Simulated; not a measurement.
**A point defect in ZnS**

The calculation used DFT PBE, scalar-relativistic, plane waves, PAW. Run with 420 eV cutoff, 2×2×2 k-mesh, shifted by half a step, Gaussian smearing of 0.01 eV, collinear spin.

Host crystal, relaxed:

```
Zn S
1.0
     3.84407    0.00000    0.00000
    -1.92203    3.32906    0.00000
     0.00000    0.00000    6.30464
Zn S
2 2
Direct
  0.33333 0.66667 0.00027
  0.66667 0.33333 0.50027
  0.33333 0.66667 0.37473
  0.66667 0.33333 0.87473
```

Supercell of 48 atoms, rows in host cell vectors: 0 -2 -1; -2 0 -1; 2 2 -1. Atoms relax at the host's cell, keeping the symmetry that the supercell leaves at the site. The cell is small, so energies carry finite-size errors of tenths of an eV. The host's Kohn–Sham gap is 2.08 eV. Atoms are taken from and returned to the elements' standard states. Charged cells are corrected for image charges with the computed static dielectric tensor (mean 9.2) and aligned with the host's potential at far atoms (alignment terms reach 0.02 eV). No band-filling term is added, and the Fermi level counts from the host's valence band top.

The defect is a foreign atom on a Zn site at (0.333, 0.667, 0.000) of the host cell.

```tsv
charge	E_f at the valence band top (eV)	over the neutral state (eV)	moment (μB)	largest move (Å)	atoms near the site
+1	0.79	-0.81	3.00	0.10	3 S at 2.30 Å, 1 S at 2.34 Å
0	1.60	0.00	4.00	0.08	3 S at 2.38 Å, 1 S at 2.40 Å
```

Among the charges computed the stable one is +1 at the valence band top, changing to 0 at 0.81 eV.

Problem. Which element is it? Judge by the nearest distance in charge 0 and covalent radii.
A. Mo
B. Ti
C. F
D. Ta
E. Cr

Solution. E. The nearest neighbour is S at 2.38 Å, and the summed covalent radii with S are 2.44 Å for Cr, 1.62 Å for F, 2.59 Å for Mo, 2.75 Å for Ta, 2.65 Å for Ti, so Cr fits best. Bonds can miss such sums by a tenth of an ångström or more.

Time and hardware: 6 of the runs behind this (inputs of 2 to 48 atoms) took 10 s to 11 min of wall time each (median 33 s), on 1 to 10 threads of Arm Neoverse V1 or Intel Xeon Platinum 8259CL (Skylake/Cascade Lake), where recorded. Among them: PBE single point, 40 s on 4 threads; PBE relaxation (2 runs), 7.9 to 11 min each on 4 threads. The times give a sense of scale, and aren't a controlled comparison. Some machines were shared, and the program was a development build.
